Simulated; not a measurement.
Take a crystal in which Te has been replaced by Se on all its sites, with the cell rescaled by a rough guess (in some cases also distorted within its space group) and nothing relaxed:

```
CELL_PARAMETERS angstrom
2.33267 1.34677 3.00248
-2.33267 1.34677 3.00248
0.00000 -2.69353 3.00248
ATOMIC_POSITIONS crystal
Bi 0.50000 0.50000 0.50000
Se 0.00000 0.00000 0.00000
```

All numbers below come from an electronic-structure code, DFT PBEsol, scalar-relativistic, plane waves, PAW.

Plane waves to 420 eV, a k mesh through Γ of 12×12×12 on the computed 2-atom cell and Gaussian smearing (0.10 eV); no spin polarisation.

Problem. What pressure does the cell carry?

Solution. The pressure is -3.1 GPa (positive in compression), so the cell would contract.

Problem. Is it a metal on this mesh?

Solution. Yes, a band crosses the Fermi level.

Problem. What is its energy against the elements in their standard states?

Solution. -0.190 eV/atom at this unrelaxed geometry, with the elements in the same functional.

Spin-orbit coupling is left out, which matters for the bands of heavy elements. Spin polarisation was left out, and a magnetic state may lie lower.

Run times: 3 timed runs behind this (inputs of 2 to 3 atoms) took 2.4 to 28 s of wall time each, on 1 to 4 threads (processor not recorded). For example: PBEsol single point, 28 s on one thread. The program was a development build.
